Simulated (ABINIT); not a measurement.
A calculation with ABINIT 10.8.3 (patched build) of YbAs (ASE script, structure from a POSCAR):

run.py

```python
import json, os
import numpy as np
from ase.units import GPa
from ase.calculators.abinit import Abinit, AbinitProfile
from ase.io import read

atoms = read('POSCAR')
atoms.set_initial_magnetic_moments([1.0, 0.0])

profile = AbinitProfile(command='abinit', pp_paths=[os.path.abspath('pseudos')])
params = dict(
    pps='pawxml', xc='PBE',
    ecut=544.2277,
    pawecutdg=1088.4554,
    kptopt=1,
    ngkpt=[8, 8, 8],
    nshiftk=1,
    shiftk=[0.0, 0.0, 0.0],
    ixc=11,
    nband=27,
    occopt=3,
    tsmear=0.05,
    nstep=100,
    tolvrs=1e-09,
    prtwf=0,
    prtden=0,
)

atoms.calc = Abinit(profile=profile, directory='run', **params)
energy = atoms.get_potential_energy()
forces = atoms.get_forces()
stress = atoms.get_stress()
print(f'energy {energy:.6f} eV')
print('forces (eV/A)')
print(np.round(forces, 5))
print('stress (GPa, Voigt, tension positive)', np.round(stress / GPa, 4))
json.dump(dict(energy=energy, forces=forces.tolist(), stress=stress.tolist(), cell=atoms.cell.tolist(), frac=atoms.get_scaled_positions(wrap=False).tolist()), open('results.json', 'w'))
```

File POSCAR:

```
YbAs
1.0
    0.0000000000      2.8490000000      2.8490000000
    2.8490000000      0.0000000000      2.8490000000
    2.8490000000      2.8490000000      0.0000000000
Yb As
1 1
Direct
    0.0000000000      0.0000000000      0.0000000000
    0.5000000000      0.5000000000      0.5000000000
```

Potentials or basis: JTH PAW PBE v2.0.

Command:

```bash
$ python run.py
```

Task: Write the same calculation in another form: native input, structure from a POSCAR.

Result: As run:

Contents of run.abi:

```
pp_dirpath "./"
pseudos "Yb.GGA_PBE-JTH.xml, As.GGA_PBE-JTH.xml"

structure "poscar:POSCAR"
natom 2

ecut 20.0
pawecutdg 40.0

kptopt 1
ngkpt 8 8 8
nshiftk 1
shiftk 0.0 0.0 0.0

ixc 11

nband 27
occopt 3
tsmear 0.00183747

nsppol 2
spinat
     0.0000000000     0.0000000000     1.0000000000
     0.0000000000     0.0000000000     0.0000000000

nstep 100
tolvrs 1.0e-9

iomode 3
prtwf 0
prtden 0
prteig 0
prtebands 0
enunit 1
```

File POSCAR:

```
YbAs
1.0
    0.0000000000      2.8490000000      2.8490000000
    2.8490000000      0.0000000000      2.8490000000
    2.8490000000      2.8490000000      0.0000000000
Yb As
1 1
Direct
    0.0000000000      0.0000000000      0.0000000000  Yb
    0.5000000000      0.5000000000      0.5000000000  As
```

Potentials or basis: JTH PAW PBE v2.0.

Run with:

```console
$ abinit run.abi > log 2>&1
```

Both were run:

|  | ASE script, structure from a POSCAR | native input, structure from a POSCAR |
| --- | --- | --- |
| Pressure | 4.5 GPa | 4.5 GPa |
| Band gap on the k mesh | none (metal or under the smearing width) | none (metal or under the smearing width) |
| Net moment | 0.00 μB per cell | 0.00 μB per cell |
| Valence electrons inside the program's atomic spheres | Yb 21.83; As 12.76 | Yb 21.83; As 12.76 |

Keys that steer only the numerical path or the files written may differ.

Caveat: small starting moments can end in a higher magnetic state in this program; spin-orbit coupling is left out, which moves the levels of the heavy elements; without U or exact exchange the f levels are misplaced, which can close gaps and shift moments and volumes.

Of two timed runs behind this (PBE single point; inputs of 2 atoms), the shorter took 4.4 min of wall time and the longer 5.3 min, on one thread of Arm Neoverse V1. The hosts were shared, so the times are rough.
